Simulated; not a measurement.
The same calculation of SrIrO₃, space group Pm-3m as a Python script and as an input file (the Python package of the program (0.2.0)).

`sriro3_robust.py`
```python
'''Stop the SCF of SrIrO3 from a callback once the residual is small.'''

import dft as az

SETTINGS = {
    'width_ev': 0.15,
}

structure = (
    az.Lattice.of((3.99805, 0.0, 0.0), (0.0, 3.99805, 0.0), (0.0, 0.0, 3.99805))
    .atom('Sr', (0.0, 0.0, 0.0))
    .atom('Ir', (0.5, 0.5, 0.5))
    .atom('O', (0.5, 0.5, 0.0))
    .atom('O', (0.5, 0.0, 0.5))
    .atom('O', (0.0, 0.5, 0.5))
)

calc = (
    structure.calculation()
    .functional(az.Functional.R2SCAN)
    .kpoints(5)
    .occupations(az.OccupationsMethod.COLD, width=SETTINGS['width_ev'])
)

token = az.CancelToken()


def watch(event):
    if event['event'] == 'scf_iter':
        row = event['data']
        print(f'iteration {row["iter"]:2d}  Harris-Foulkes {row["harris_foulkes_ev"]:.5f} eV  residual {row["dr2_ev"]:.2e} eV')
        if row['dr2_ev'] < 1e-3:
            token.cancel()


try:
    calc.session().plan().execute(on_event=watch, cancel=token)
    print('finished before the stop was seen')
except az.CancelledError:
    print('stopped by the token')
```

```console
$ python sriro3_robust.py
DeckWarning: basis.ecutwfc = 500 eV, auto-derived from the records' recommended cutoffs: set by Sr (their level for a meta-GGA)
iteration  1  Harris-Foulkes -17210.02322 eV  residual 6.01e-02 eV
iteration  2  Harris-Foulkes -17210.20031 eV  residual 2.02e-02 eV
iteration  3  Harris-Foulkes -17210.20152 eV  residual 6.25e-04 eV
stopped by the token
```
(Warnings from the package without file and line.)

`input.yaml`:
```yaml
crystal:
  lattice:
    - [3.99805, 0.0, 0.0]
    - [0.0, 3.99805, 0.0]
    - [0.0, 0.0, 3.99805]
  atoms:
    - { symbol: Sr, position: [0.0, 0.0, 0.0] }
    - { symbol: Ir, position: [0.5, 0.5, 0.5] }
    - { symbol: O, position: [0.5, 0.5, 0.0] }
    - { symbol: O, position: [0.5, 0.0, 0.5] }
    - { symbol: O, position: [0.0, 0.5, 0.5] }
kpoints:
  mp_grid:
    grid: [5, 5, 5]
hamiltonian:
  xc: r2scan
scf:
  occupations:
    method: cold
    width: 0.15
```

Total energies depend on the potentials; only differences at equal settings carry meaning. A total without «per atom» is that of the cell as typed. The run is spin-unpolarised. Spin-orbit coupling, which matters for elements this heavy, is left out. This cell is a computed structure, which may not be the phase found in nature. Timing: 1.5 s on 1 thread of Intel(R) Xeon(R) 6975P-C (Granite Rapids), on a shared host, peak memory 0.45 GiB.

(Lines on the test bed's own set-up are left out of the output.)
